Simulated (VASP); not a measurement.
# Ti2C (R-3m) in VASP: a series of runs

Runs on Ti2C. Level: LDA. Tasks: single point.

All numbers are computed with VASP 6.6.1; they aren't measurements. Logs are shortened: lines on timing, memory, paths and dates and some standing lists are left out, and cuts for length are marked.

## (1) The crystal as given

Symmetry: R-3m, No. 166, trigonal system. Conventional cell: a = 3.081 Å, b = 3.081 Å, c = 14.441 Å, α = 90.00°, β = 90.00°, γ = 120.00°. Ti (site symmetry 3m) is surrounded by 3 C at 2.11 Å. C (site symmetry -3m) has 6 Ti at 2.11 Å as nearest neighbours.

The cell comes from a database or a generator and needn't be the stable form of this composition.

## (2) Single point, LDA

Input file INCAR:

```
PREC = Accurate
ENCUT = 400
EDIFF = 1E-6
ISMEAR = -1
SIGMA = 0.15
LREAL = False
LASPH = True
NELM = 100
ALGO = Normal
ISIF = 2
LWAVE = False
LCHARG = False
NBANDS = 21
ADDGRID = False
```

Input file KPOINTS:

```
regular mesh
0
Gamma
  9 9 9
```

Input file POSCAR:

```
Ti2C
1.0
    1.5406981810      0.8895225095      4.8137698526
   -1.5406981810      0.8895225095      4.8137698526
    0.0000000000     -1.7790450191      4.8137698526
Ti C
2 1
Direct
    0.7545021700      0.7545021700      0.7545021700
    0.2454978300      0.2454978300      0.2454978300
    0.5000000000      0.5000000000      0.5000000000
```

Potentials or basis: VASP PAW LDA potentials, release 64 (Ti_sv, C).

Started as:

```console
cat potpaw_LDA.64/Ti_sv/POTCAR potpaw_LDA.64/C/POTCAR > POTCAR
mpirun -np 1 vasp_std > vasp.out
```

OUTCAR:

```text
PREC = Accurate
   ENCUT = 400
   EDIFF = 1E-6
   ISMEAR = -1
   LREAL = False
   LASPH = True
   NELM = 100
   ISIF = 2

 Found     85 irreducible k-points:

 Following reciprocal coordinates:
            Coordinates               Weight
  0.000000  0.000000  0.000000      1.000000
  0.111111  0.000000 -0.000000      6.000000
  0.222222  0.000000 -0.000000      6.000000
  0.333333  0.000000 -0.000000      6.000000
  0.444444  0.000000 -0.000000      6.000000
  0.111111  0.111111 -0.000000      6.000000
   k-points           NKPTS =     85   k-points in BZ     NKDIM =     85   number of bands    NBANDS=     21
   number of dos      NEDOS =    301   number of ions     NIONS =      3
   total plane-waves  NPLWV =  46656
   dimension x,y,z NGX =    36 NGY =   36 NGZ =   36
   dimension x,y,z NGXF=    72 NGYF=   72 NGZF=   72
   ions per type =               2   1
   NGX,Y,Z   is equivalent  to a cutoff of  11.66, 11.66, 11.66 a.u.
   NGXF,Y,Z  is equivalent  to a cutoff of  23.32, 23.32, 23.32 a.u.
 SYSTEM =  unknown system
   PREC   = accura    normal or accurate (medium, high low for compatibility)
   ISTART =      0    job   : 0-new  1-cont  2-samecut
   ICHARG =      2    charge: 1-file 2-atom 10-const
   ISPIN  =      1    spin polarized calculation?
   LNONCOLLINEAR =      F non collinear calculations
   LSORBIT =      F    spin-orbit coupling
   LASPH  =      T    aspherical Exc in radial PAW
   ENCUT  =  400.0 eV  29.40 Ry    5.42 a.u.   8.37  8.37  8.37*2*pi/ulx,y,z
   NELM   =    100;   NELMIN=  2; NELMDL= -5     # of ELM steps
   EDIFF  = 0.1E-05   stopping-criterion for ELM
   LREAL  =      F    real-space projection
   EDIFFG = 0.1E-04   stopping-criterion for IOM
   NSW    =      0    number of steps for IOM
   IBRION =     -1    ionic relax: 0-MD 1-quasi-New 2-CG
   NFREE  =      0    steps in history (QN), initial steepest desc. (CG)
   ISIF   =      2    stress and relaxation
   ISYM   =      2    0-nonsym 1-usesym 2-fastsym
   POTIM  = 0.5000    time-step for ionic-motion
   TEBEG  =    0.0;   TEEND  =   0.0 temperature during run
   PSTRESS=    0.0 pullay stress
   NELECT =      28.0000    total number of electrons
   NUPDOWN=      -1.0000    fix difference up-down
   EMIN   =  10.00;   EMAX   =-10.00  energy-range for DOS
   EFERMI =   0.00;   METHOD = LEGACY
   ISMEAR =    -1;   SIGMA  =   0.15  broadening in eV -4-tet -1-fermi 0-gaus
   EFERMI_NEDOS =   21; number of points for ismear=-14 and -15
   IALGO  =     38    algorithm
   IMIX   =      4    mixing-type and parameters
     AMIX     =   0.40;   BMIX     =  1.00
     AMIX_MAG =   1.60;   BMIX_MAG =  1.00
  volume/ion in A,a.u.               =      13.19        89.04
  Fermi-wavevector in a.u.,A,eV,Ry     =   1.458670  2.756487 28.949376  2.127719
  Thomas-Fermi vector in A             =   2.575328
   LORBIT       =      0    0 simple, 1 ext, 2 COOP (PROOUT), +10 PAW based schemes
   GGA     = CA    functional components
   LHFCALC =     F    Hartree Fock is set to
   AEXX    =    0.0000 exact exchange contribution
   IVDW    =     0    specifies the selected vdW correction
   LEPSILON=     F    determine dielectric tensor
   LRPA    =     F    only Hartree local field effects (RPA)
 non-spin polarized calculation
  energy-cutoff  :      400.00
  volume of cell :       39.58
 maximum number of plane-waves:       732
 NGX is ok and might be reduce to    36
   NGX = 17   NGY = 17   NGZ = 17

 number of electron      27.9999999 magnetization

 Free energy of the ion-electron system (eV)
  ---------------------------------------------------
  ext. energy  EPLUGINS =         0.00000000
  ---------------------------------------------------
  free energy    TOTEN  =       -29.35017485 eV

  energy without entropy =      -29.20360379  energy(sigma->0) =      -29.27688932

 E-fermi :   8.1111     XC(G=0): -12.0982

 val. band max:        8.0961482750   @ k =  -0.4444   0.2222   0.1111
 cond. band min:       8.1136875562   @ k =  -0.4444   0.4444   0.3333
 fundamental gap:      0.0175392812
 Fermi energy:         8.1111433221

 k-point     1 :       0.0000    0.0000    0.0000
  band No.  band energies     occupation
      1     -47.8832      2.00000
      2     -47.7764      2.00000
      3     -24.8524      2.00000
      4     -24.3323      2.00000
      5     -24.3323      2.00000
      6     -24.2734      2.00000
[... 13 lines left out ...]
     20      11.1236      0.00000
     21      12.1951      0.00000

 k-point     2 :       0.1111    0.0000   -0.0000
  band No.  band energies     occupation
      1     -47.8751      2.00000
      2     -47.7744      2.00000
      3     -24.8310      2.00000
      4     -24.3745      2.00000
      5     -24.3419      2.00000
      6     -24.2954      2.00000
[... 13 lines left out ...]
     20      11.2140      0.00000
     21      12.4052      0.00000

 k-point     3 :       0.2222    0.0000   -0.0000
  band No.  band energies     occupation
      1     -47.8526      2.00000
      2     -47.7702      2.00000
      3     -24.7731      2.00000
      4     -24.4772      2.00000
      5     -24.3967      2.00000
      6     -24.3662      2.00000
[... 13 lines left out ...]
     20      11.4392      0.00000
     21      12.9589      0.00000

 k-point     4 :       0.3333    0.0000   -0.0000
  band No.  band energies     occupation
      1     -47.8235      2.00000
      2     -47.7684      2.00000
      3     -24.7031      2.00000
      4     -24.5896      2.00000
      5     -24.4985      2.00000
      6     -24.3935      2.00000
[... 13 lines left out ...]
     20      11.4614      0.00000
     21      13.0637      0.00000

 k-point     5 :       0.4444    0.0000   -0.0000
  band No.  band energies     occupation
      1     -47.7978      2.00000
      2     -47.7735      2.00000
      3     -24.6913      2.00000
      4     -24.6432      2.00000
      5     -24.5159      2.00000
      6     -24.4304      2.00000
[... 13 lines left out ...]
     20      11.5292      0.00000
     21      12.0654      0.00000

 k-point     6 :       0.1111    0.1111   -0.0000
  band No.  band energies     occupation
      1     -47.8744      2.00000
      2     -47.7754      2.00000
      3     -24.8273      2.00000
      4     -24.3701      2.00000
      5     -24.3475      2.00000
      6     -24.3095      2.00000
[... 13 lines left out ...]
     20      11.2127      0.00000
     21      12.4096      0.00000

 [... further k-points ...]

------------------------ aborting loop because EDIFF is reached ----------------------------------------

  FORCE on cell =-STRESS in cart. coord.  units (eV):
  Direction    XX          YY          ZZ          XY          YZ          ZX
  --------------------------------------------------------------------------------------
  -------------------------------------------------------------------------------------
  Total       -2.4408079     -2.4408079     -2.1721221      0.0000000      0.0000000      0.0000000
  in kB      -98.7945762    -98.7945762    -87.9191998      0.0000000      0.0000000      0.0000000
  external PRESSURE =     -95.1694507 kB  Pullay stress =       0.0000000 kB

 VOLUME and BASIS-vectors are now :
 -----------------------------------------------------------------------------
  energy-cutoff  :      400.00
  volume of cell :       39.58
      direct lattice vectors                 reciprocal lattice vectors
     1.540698181  0.889522510  4.813769853     0.324528195  0.187366441  0.069245798
    -1.540698181  0.889522510  4.813769853    -0.324528195  0.187366441  0.069245798
     0.000000000 -1.779045019  4.813769853     0.000000000 -0.374732882  0.069245798

 POSITION                                       TOTAL-FORCE (eV/Angst)
 -----------------------------------------------------------------------------------
      0.00000     -0.00000     10.89600         0.000000     -0.000000      0.303337
      0.00000     -0.00000      3.54531         0.000000      0.000000     -0.303337
      0.00000     -0.00000      7.22065        -0.000000     -0.000000      0.000000
 -----------------------------------------------------------------------------------
    total drift:                               -0.000000      0.000000     -0.000000

  FREE ENERGIE OF THE ION-ELECTRON SYSTEM (eV)
  ---------------------------------------------------
  free  energy   TOTEN  =       -29.3501748468 eV

  energy  without entropy=      -29.2036037907  energy(sigma->0) =      -29.27688932
```

OSZICAR:

```text
N       E                     dE             d eps       ncg     rms          rms(c)
DAV:   1     0.281779884209E+03    0.28178E+03   -0.12869E+04  3594   0.139E+03
DAV:   2    -0.817194831136E+00   -0.28260E+03   -0.27407E+03  3690   0.423E+02
DAV:   3    -0.349960987937E+02   -0.34179E+02   -0.33758E+02  6044   0.129E+02
DAV:   4    -0.371391964374E+02   -0.21431E+01   -0.21380E+01  4470   0.306E+01
DAV:   5    -0.372502497137E+02   -0.11105E+00   -0.11104E+00  5143   0.575E+00    0.202E+01
DAV:   6    -0.297530423751E+02    0.74972E+01   -0.60433E+01  4682   0.594E+01    0.585E+00
DAV:   7    -0.293819700349E+02    0.37107E+00   -0.39398E+00  5334   0.171E+01    0.368E+00
DAV:   8    -0.293499410208E+02    0.32029E-01   -0.31898E-01  3978   0.411E+00    0.614E-01
DAV:   9    -0.293488654468E+02    0.10756E-02   -0.33533E-02  4916   0.155E+00    0.575E-01
DAV:  10    -0.293501962428E+02   -0.13308E-02   -0.48497E-03  4045   0.712E-01    0.635E-02
DAV:  11    -0.293501678724E+02    0.28370E-04   -0.62886E-04  5520   0.171E-01    0.522E-02
DAV:  12    -0.293501782644E+02   -0.10392E-04   -0.63027E-05  4787   0.786E-02    0.944E-03
DAV:  13    -0.293501750329E+02    0.32315E-05   -0.65236E-06  4621   0.287E-02    0.656E-03
DAV:  14    -0.293501748468E+02    0.18610E-06   -0.18331E-06  2995   0.129E-02
   1 F= -.29350175E+02 E0= -.29276889E+02  d E =-.146571E+00
```

It took 69 s on 1 thread of Intel Xeon Platinum 8488C (Sapphire Rapids), shared host; peak memory 0.19 GiB.

These settings aren't checked as converged: the numbers below hold their error.

What came out:

- Free energy: -29.3502 eV
- Largest force: 0.303 eV/Å
- Band gap on the k mesh: none (metal or under the smearing width)

Caveat: the cutoff is under 1.25 times the usual one of these potentials, so pressure, stress and relaxed cells hold a basis-set (Pulay) error.

## (3) Single point, LDA

INCAR, as its differences from that of step 2:

```diff
@@ -1,3 +1,3 @@
 PREC = Accurate
-ENCUT = 400
+ENCUT = 280
 EDIFF = 1E-6
```

Input file KPOINTS:

```
regular mesh
0
Gamma
  11 11 11
```

POSCAR is that of step 2.

Potentials or basis: VASP PAW LDA potentials, release 64 (Ti_sv, C).

Started as:

```console
cat potpaw_LDA.64/Ti_sv/POTCAR potpaw_LDA.64/C/POTCAR > POTCAR
mpirun -np 1 vasp_std > vasp.out
```

OUTCAR:

```text
PREC = Accurate
   ENCUT = 280
   EDIFF = 1E-6
   ISMEAR = -1
   LREAL = False
   LASPH = True
   NELM = 100
   ISIF = 2

 Found    146 irreducible k-points:

 Following reciprocal coordinates:
            Coordinates               Weight
  0.000000  0.000000  0.000000      1.000000
  0.090909 -0.000000  0.000000      6.000000
  0.181818  0.000000  0.000000      6.000000
  0.272727  0.000000  0.000000      6.000000
  0.363636  0.000000 -0.000000      6.000000
  0.454545  0.000000  0.000000      6.000000
   k-points           NKPTS =    146   k-points in BZ     NKDIM =    146   number of bands    NBANDS=     21
   number of dos      NEDOS =    301   number of ions     NIONS =      3
[... 221 lines left out ...]
  --------------------------------------------------------------------------------------
  -------------------------------------------------------------------------------------
  Total       -3.7778097     -3.7778097     -3.4680800      0.0000000      0.0000000     -0.0000000
  in kB     -152.9112963   -152.9112963   -140.3746232      0.0000000      0.0000000     -0.0000000
  external PRESSURE =    -148.7324053 kB  Pullay stress =       0.0000000 kB

 VOLUME and BASIS-vectors are now :
 -----------------------------------------------------------------------------
  energy-cutoff  :      280.00
  volume of cell :       39.58
      direct lattice vectors                 reciprocal lattice vectors
     1.540698181  0.889522510  4.813769853     0.324528195  0.187366441  0.069245798
    -1.540698181  0.889522510  4.813769853    -0.324528195  0.187366441  0.069245798
     0.000000000 -1.779045019  4.813769853     0.000000000 -0.374732882  0.069245798

 POSITION                                       TOTAL-FORCE (eV/Angst)
 -----------------------------------------------------------------------------------
      0.00000     -0.00000     10.89600         0.000000     -0.000000      0.315538
      0.00000     -0.00000      3.54531         0.000000      0.000000     -0.315538
      0.00000     -0.00000      7.22065         0.000000     -0.000000     -0.000000
 -----------------------------------------------------------------------------------
    total drift:                               -0.000000      0.000000     -0.000000

  FREE ENERGIE OF THE ION-ELECTRON SYSTEM (eV)
  ---------------------------------------------------
  free  energy   TOTEN  =       -29.3589226096 eV

  energy  without entropy=      -29.2125885735  energy(sigma->0) =      -29.28575559
```

Wall time 53 s (1 thread of Intel Xeon Platinum 8488C (Sapphire Rapids), shared host); peak memory 0.17 GiB.

The run converged, but a check on its numbers failed (symmetry, net force, bounds or a known fault of this set-up), so they aren't taken as properties of the crystal.

Caveat: the cutoff lies under the usual one of these potentials, so the numbers hold a large basis-set error.

## (4) Single point, LDA

INCAR, as its differences from that of step 3:

```diff
@@ -1,3 +1,3 @@
 PREC = Accurate
-ENCUT = 280
+ENCUT = 460
 EDIFF = 1E-6
```

Input file KPOINTS:

```
regular mesh
0
Gamma
  9 9 9
```

POSCAR is that of step 3.

Started as:

```console
cat potpaw_LDA.64/Ti_sv/POTCAR potpaw_LDA.64/C/POTCAR > POTCAR
mpirun -np 1 vasp_std > vasp.out
```

It took 78 s on 1 thread of Intel Xeon Platinum 8488C (Sapphire Rapids), shared host; peak memory 0.2 GiB.

The run converged, but some of its settings lie outside the range that counts as converged, so its numbers aren't taken as properties of the crystal.

Results:

- Free energy: -29.3567 eV
- Pressure: -8.6 GPa
- Largest force: 0.308 eV/Å
- Band gap on the k mesh: none (metal or under the smearing width)

Caveat: the cutoff is under 1.25 times the usual one of these potentials, so pressure, stress and relaxed cells hold a basis-set (Pulay) error.

## (5) The reference run

An earlier run on the cell as given: functional PBE; potentials or basis VASP PAW PBE potentials, release 64 (Ti_sv, C); cutoff 520 eV; k mesh 10 × 10 × 10; occupations fermi-dirac, width 0.05 eV; no spin polarisation.

- Pressure: 0.7 GPa
- Largest force: 0.043 eV/Å
- Band gap on the k mesh: none (metal or under the smearing width)
